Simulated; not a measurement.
# MgSe (Fm-3m): settings compared

The runs below take MgSe through single point, with PBE, LDA.

Program: an electronic-structure code. These are calculated values, not measurements. Logs are shortened: lines on timing, memory, paths and dates and some standing lists are left out, and cuts for length are marked.

**1. Starting point**

The structure is cubic, space group Fm-3m (No. 225). The conventional cell has a = 5.451 Å, b = 5.451 Å, c = 5.451 Å, α = 90.00°, β = 90.00°, γ = 90.00°. Se (site symmetry m-3m) is surrounded by 6 Mg at 2.73 Å. Mg (site symmetry m-3m) has 6 Se at 2.73 Å as nearest neighbours.

**2. Single point, PBE**

The input, input.yaml:

```yaml
crystal:
  lattice:
    - [0.0, 2.7255, 2.7255]
    - [2.7255, 0.0, 2.7255]
    - [2.7255, 2.7255, 0.0]
  atoms:
    - { symbol: Se, position: [0.5, 0.5, 0.5] }
    - { symbol: Mg, position: [0.0, 0.0, 0.0] }
kpoints:
  mp_grid: { grid: [5, 5, 5] }
scf:
  occupations: { method: fermi_dirac, width: 0.03 }
hamiltonian:
  xc: pbe
  pseudopotentials: { kind: all_electron, lapw: { basis_error: 0.002 } }
output:
  forces: true
  stress: true
  eigenvalues: true
```

Potentials or basis: all-electron LAPW, scalar-relativistic.

The run is started by

```sh
$ dft run input.yaml --threads 1 --pin off --max-ram 2560MiB --backend cpu --events-out ev --progress --plain --runs-dir out
```

Log:

```text
Warning: RAYON_NUM_THREADS=1 ignored (pool sized by the plan → 1); use --threads N
LAPW: plane waves up to 6.750 Å⁻¹, error target 2.0e-3 eV per atom; small_component_spin mean_spin; Mg in spheres of 1.296 Å, 10 of its electrons in bands, Dirac shells []; Se in spheres of 1.429 Å, 24 of its electrons in bands, Dirac shells [] (how accurate: hamiltonian.pseudopotentials.lapw.basis_error, Limitations)
Engine: dft, aarch64-unknown-linux-gnu
Pseudopotentials: kind: all_electron
Pseudopotential: Se, LAPW, valence charge 24, lapw/all_electron/scalar/gaussian/Se, Koelling and Harmon's equation, gaussian nucleus
Pseudopotential: Mg, LAPW, valence charge 10, lapw/all_electron/scalar/gaussian/Mg, Koelling and Harmon's equation, gaussian nucleus
Functional definition: PBE
  parameter kappa = 0.804
  parameter beta = 0.06672455060314922
  exchange = pbe_x(kappa = kappa, mu = beta*pi^2/3)
  correlation = pbe_c(beta = beta)
Crystal: 2 atoms, lattice volume = 40.492 Å³
Basis set: ecut = 173.59968064457638 eV, 181 PW (Γ), exchange–correlation at level 2
Bands: 21, of which v1, the nominal top of the filled ones, is band 17 counted from 1 (16 counted from 0)
Symmetry: 48 space group operations
Space group: Fm-3m (ITA 225), of the structure as read, at distance tolerance 3.4e-5 Å
k-points: 10 of 125
Non-local potential: Se, projectors of the file, none
Non-local potential: Mg, projectors of the file, none
Initial density: superposition of atomic densities (chi_scale 0.1, normalization cell, long waves kept (reshape's long-wave potential 0.00 eV rms))
Initial wavefunctions: plane waves of lowest kinetic energy (no species holds an atomic orbital)
Functional: x = pbe(κ = 0.804, μ = 0.2195149727645171), c = pbe(β = 0.06672455060314922)
iter 1 solved again at ethr=2.18e-3 eV; its pass at ethr=1.00e-1 eV (dr2=7.41e-1 eV) is discarded
SCF iter   1: F=—  HF=-71579.802410 eV  |F-HF|=—  |Δ(HF+E_count)|=         —  Δρ=3.13e-2  dr2=7.42e-1  ethr=2.18e-3  ⟨swp⟩=2.0  Hψ=1376  notcnv=0
preconditioner: auto → none  [insulator: Δε(μ)=3.005 eV  Ē_g=11.692 eV  σ=0.030 eV  W_gap=1.00  n_scr=14 (ndim 8)  ℏωp=16.5 eV  f_vac=0.000  D(μ)=0.00/eV (n_scr^D=0)  ε∞_Penn≈3.0]
iter 2 solved again at ethr=9.84e-5 eV; its pass at ethr=2.18e-3 eV (dr2=3.35e-2 eV) is discarded
SCF iter   2: F=—  HF=-71579.509626 eV  |F-HF|=—  |Δ(HF+E_count)|=   2.93e-1  Δρ=7.45e-3  dr2=3.34e-2  ethr=9.84e-5  ⟨swp⟩=2.0  Hψ=1098  notcnv=0
SCF iter   3: F=—  HF=-71579.505237 eV  |F-HF|=—  |Δ(HF+E_count)|=         —  Δρ=3.20e-3  dr2=6.11e-3  ethr=9.83e-5  ⟨swp⟩=2.0  Hψ=640  notcnv=0
the basis was enlarged: its passes take 116.6 KiB over the memory plan, 1 of 1 planned eigensolver slots
SCF iter   4: F=—  HF=-71579.505781 eV  |F-HF|=—  |Δ(HF+E_count)|=   5.44e-4  Δρ=7.08e-4  dr2=1.78e-4  ethr=1.80e-5  ⟨swp⟩=2.0  Hψ=615  notcnv=0
SCF iter   5: F=—  HF=-71579.505927 eV  |F-HF|=—  |Δ(HF+E_count)|=   1.46e-4  Δρ=1.47e-4  dr2=8.52e-6  ethr=5.24e-7  ⟨swp⟩=3.0  Hψ=622  notcnv=0
SCF iter   6: F=—  HF=-71579.505937 eV  |F-HF|=—  |Δ(HF+E_count)|=   9.86e-6  Δρ=1.31e-5  dr2=6.96e-8  ethr=2.51e-8  ⟨swp⟩=2.9  Hψ=617  notcnv=0
SCF iter   7: F=-71579.505937 eV  HF=-71579.505937 eV  |F-HF|=4.03e-9  |Δ(HF+E_count)|=   8.12e-8  Δρ=2.14e-6  dr2=1.44e-9  ethr=2.05e-10  ⟨swp⟩=3.0  Hψ=625  notcnv=0
SCF 1 converged in 7 iterations: F = -71579.505937 eV  dr2 = 1.44e-9
SCF converged after 7 iterations
Free energy (F): -71579.505937 eV
Harris-Foulkes:  -71579.505937 eV  (|F-HF|=4.03e-9)
Internal energy: -71579.505937 eV  (E = F + TS)
E sigma→0 (E₀):  -71579.505937 eV
Fermi energy:    9.085553 eV
--- Per-component energies (eV) ---
  E_band       = -1919.884422
  E_kinetic    = 73155.130191
  E_xc         = -2845.413222
  E_electrostatic = -141889.222906  (all electrons and nuclei)
  E_smearing   = -0.000000  (= −TS)
  E_closure    = 0.000000  (closes the sum)
  E_atoms      = -71572.061437  (free atoms, spherical and without spin; not in F)
  Σ components = -71579.505937   (vs F -71579.505937, Δ=0.00e0)
  Basis errors (estimates in eV, not in F): energy 7.6e-4 per atom: plane waves 6.7e-4 (3.7e-4 summed), levels above the bands 1.2e-114, relativity 2.6e-8, radial functions 8.3e-5, core shells 1.1e-14; eigenvalues (radial functions only) 5.5e-6; not estimated: angular momenta, meshes, grids; target (lapw.basis_error) 2.0e-3; muffin-tin radii Mg 1.296 Å, Se 1.429 Å
--- Forces (eV/Å), atoms counted from 1 ---
  atom   1  Se     0.00000000    -0.00000000    -0.00000000
  atom   2  Mg    -0.00000000     0.00000000    -0.00000000
  max |Σ_I F_I| component: 5.88e-30 eV/Å
--- Stress (GPa, compression-positive) ---
        2.147675       0.000000       0.000000
        0.000000       2.147675      -0.000000
        0.000000      -0.000000       2.147675
  P = ⅓ Tr σ = 2.1477 GPa (21.477 kbar)
--- Band table (eV; the first three rows and the last of 10) ---
  k-point 0: bands = ["-198.5161", "-137.9833", "-137.9833", "-137.9833", "-67.3779", "-38.2088", "-38.2088", "-38.2027", "-38.2027", "-38.2027", "-34.1315", "-34.1315", "-34.1315", "-4.9584", "7.9860", "7.9860", "7.9860", "10.5853", "15.4050", "15.4050", "15.4050"]
  k-point 1: bands = ["-198.5161", "-137.9833", "-137.9833", "-137.9833", "-67.3778", "-38.2089", "-38.2089", "-38.2027", "-38.2026", "-38.2026", "-34.1328", "-34.1316", "-34.1316", "-4.6306", "5.6706", "7.7578", "7.7578", "12.0427", "15.2968", "15.4122", "15.4122"]
  k-point 2: bands = ["-198.5161", "-137.9833", "-137.9833", "-137.9833", "-67.3778", "-38.2090", "-38.2090", "-38.2026", "-38.2024", "-38.2024", "-34.1347", "-34.1316", "-34.1316", "-3.9704", "3.3890", "7.4494", "7.4494", "11.8879", "14.2578", "14.2578", "16.6948"]
  k-point 9: bands = ["-198.5161", "-137.9833", "-137.9833", "-137.9833", "-67.3777", "-38.2089", "-38.2087", "-38.2026", "-38.2024", "-38.2021", "-34.1341", "-34.1334", "-34.1324", "-3.5881", "4.1318", "5.1919", "6.0871", "12.3380", "14.5898", "14.6539", "17.3929"]
```

Run time: 2.3 s. Hardware: 1 thread of Arm Neoverse V1, shared host; peak memory 0.21 GiB.

Results:

```yaml
Free_energy: -71579.5059 eV
Pressure: 2.1 GPa
Band_gap_on_the_k_mesh: 2.22 eV, indirect (least direct gap 2.60 eV)
```

Caveat: an odd mesh through Γ misses points on the zone boundary, where band edges often lie.

**3. Single point, LDA, collinear spin, program default start, total moment locked**

The input, input.yaml:

```yaml
crystal:
  lattice: { a: 5.451, b: 5.451, c: 5.451, alpha: 90.0, beta: 90.0, gamma: 90.0 }
  space_group: 225
  setting: { hermann_mauguin: Fm-3m }
  reduce_to_primitive: true
  atoms:
    - { symbol: Se, position: [0.5, 0.0, 0.0] }
    - { symbol: Mg, position: [0.0, 0.0, 0.0] }
kpoints:
  mp_grid: { grid: [8, 8, 8] }
scf:
  occupations: { method: fermi_dirac, width: 0.05 }
hamiltonian:
  xc: lda
  pseudopotentials: { kind: all_electron, lapw: { basis_error: 0.001 } }
magnetization:
  spin_polarized: true
  initial_magnetization: 0.0
  spin_locking: { lock_magnetization: hard }
output:
  forces: true
  stress: true
  eigenvalues: true
  xc_energy_on_converged_density: [blyp, revpbe, rpbe]
```

Potentials or basis: all-electron LAPW, scalar-relativistic.

The run is started by

```sh
$ dft run input.yaml --threads 1 --pin off --max-ram 2560MiB --backend cpu --events-out ev --progress --plain --runs-dir out
```

Log:

```text
Warning: RAYON_NUM_THREADS=1 ignored (pool sized by the plan → 1); use --threads N
crystal.space_group: 225 is read as Fm-3m: the typed cell holds Se4Mg4 (Se 4b, Mg 4a). Least distances (Å): Se–Se 3.854, Se–Mg 2.725, Mg–Mg 3.854
crystal.space_group generates its sites in this order, which a site index counts, at these fractional coordinates of the primitive cell where crystal.reduce_to_primitive is true, and else of the cell that is read (crystal.supercell repeats the list replica by replica, and crystal.defects acts on that): 0: Se [0.500000, 0.500000, 0.500000]; 1: Mg [0.000000, 0.000000, 0.000000];
LAPW: plane waves up to 7.102 Å⁻¹, error target 1.0e-3 eV per atom; small_component_spin mean_spin; Mg in spheres of 1.297 Å, 10 of its electrons in bands, Dirac shells []; Se in spheres of 1.428 Å, 24 of its electrons in bands, Dirac shells [] (how accurate: hamiltonian.pseudopotentials.lapw.basis_error, Limitations)
[... 2 set-up lines as earlier in the session ...]
[... 62 lines left out ...]
  E_xc = -2856.720801  blyp
  E_xc = -2848.728095  revpbe
  E_xc = -2851.197271  rpbe
--- Band table (eV; the first three rows and the last of 58) ---
  k-point 0 ↑: bands = ["-197.8207", "-137.8582", "-137.8582", "-137.8582", "-66.8780", "-38.6272", "-38.6272", "-38.6205", "-38.6205", "-38.6205", "-34.2946", "-34.2946", "-34.2946", "-5.2725", "7.7235", "7.7235", "7.7235", "10.1022", "15.1081", "15.1081", "15.1081"]
  k-point 1 ↑: bands = ["-197.8207", "-137.8582", "-137.8582", "-137.8582", "-66.8780", "-38.6273", "-38.6273", "-38.6205", "-38.6205", "-38.6205", "-34.2951", "-34.2946", "-34.2946", "-5.1398", "6.4713", "7.6229", "7.6229", "11.1026", "14.7760", "15.3275", "15.3275"]
  k-point 2 ↑: bands = ["-197.8207", "-137.8582", "-137.8582", "-137.8582", "-66.8779", "-38.6273", "-38.6273", "-38.6204", "-38.6203", "-38.6203", "-34.2964", "-34.2946", "-34.2946", "-4.7845", "4.6705", "7.4053", "7.4053", "11.7017", "14.7281", "14.7281", "15.3855"]
  k-point 28 ↓: bands = ["-197.8207", "-137.8582", "-137.8582", "-137.8582", "-66.8778", "-38.6273", "-38.6272", "-38.6203", "-38.6203", "-38.6198", "-34.2969", "-34.2969", "-34.2958", "-3.8067", "4.3949", "4.3949", "5.1404", "12.1559", "14.5797", "15.2422", "15.2422"]
```

Run time: 12 s. Hardware: 1 thread of Arm Neoverse V1, shared host; peak memory 0.32 GiB.

What came out:

- Free energy: -71471.7831 eV
- Absolute moment: 0.00 μB per cell

Caveat: the total moment is fixed, so each spin has its own Fermi level.

**4. The reference run**

An earlier run on the cell as given: functional PBE; potentials or basis all-electron LAPW, scalar-relativistic; cutoff 192 eV (chosen from the basis error); basis error allowed 0.001 eV/atom; k mesh 8 × 8 × 8; occupations fermi-dirac, width 0.05 eV; no spin polarisation.

* Pressure: 2.0 GPa
* Band gap on the k mesh: 1.82 eV, indirect (least direct gap 2.60 eV)
* Loewdin charges: Se -1.26; Mg +1.42 e

**5. Overview**

| level | spin | fixed moment (μB) | k mesh | cutoff (eV) | smearing | other functionals evaluated on the density | basis error allowed | gap on the mesh (eV) | pressure (GPa) |
| --- | --- | --- | --- | --- | --- | --- | --- | --- | --- |
| PBE | off | - | 5 × 5 × 5 | 174 | fermi-dirac 0.03 eV | - | 0.002 eV/atom | 2.22 | 2.1 |
| LDA | collinear, program default start, total moment locked | 0.0 | 8 × 8 × 8 | 192 | fermi-dirac 0.05 eV | BLYP, revPBE, RPBE | 0.001 eV/atom | - | - |
| PBE | off | - | 8 × 8 × 8 | 192 | fermi-dirac 0.05 eV | - | 0.001 eV/atom | 1.82 | 2.0 |

Alike in all rows: task single point; potentials or basis all-electron LAPW, scalar-relativistic; cell as given.

Caveats: an odd mesh through Γ misses points on the zone boundary, where band edges often lie (some runs); the total moment is fixed, so each spin has its own Fermi level (some runs).

Compare energies only between runs with the same functional and basis.
